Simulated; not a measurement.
**GdPd3: the effect of functional**

GdPd3:

```
Gd Pd
1.0
     4.08000    0.00000    0.00000
     0.00000    4.08000    0.00000
     0.00000    0.00000    4.08000
Gd Pd
1 3
Direct
  0.00000 0.00000 0.00000
  0.50000 0.50000 0.00000
  0.50000 0.00000 0.50000
  0.00000 0.50000 0.50000
```

Alike in all runs:

| Item | Value |
| --- | --- |
| Program | unnamed code |
| Task | band structure |
| Potentials or basis | all-electron LAPW, scalar-relativistic |
| Cutoff | 234 eV (chosen from the basis error) |
| Basis error allowed | 0.002 eV/atom |
| k mesh | 7 × 7 × 7 |
| Occupations | fermi-dirac, width 0.05 eV |
| Spin | collinear spin, ferromagnetic start |
| Starting moments | [7.0, 0.0, 0.0, 0.0] μB |

```tsv
functional	pressure (GPa)	moment (μB)
PBEsol	?	?
LDA	-5.5	7.04
r2SCAN	3.5	7.06
```

Problem. What does the run with functional PBEsol give?

Solution. Pressure -0.8 GPa; moment 7.05 μB.

Caveats: an open f shell can end in a state above the lowest.

Wall time of the runs with 4 atoms in the input: LDA band structure, 29 s; PBEsol band structure, 30 s; r2SCAN band structure, 43 s. They ran on 4 threads of Arm Neoverse V1. The times give a sense of scale, and aren't a controlled comparison. The hosts were shared with other jobs. The program was a development build.
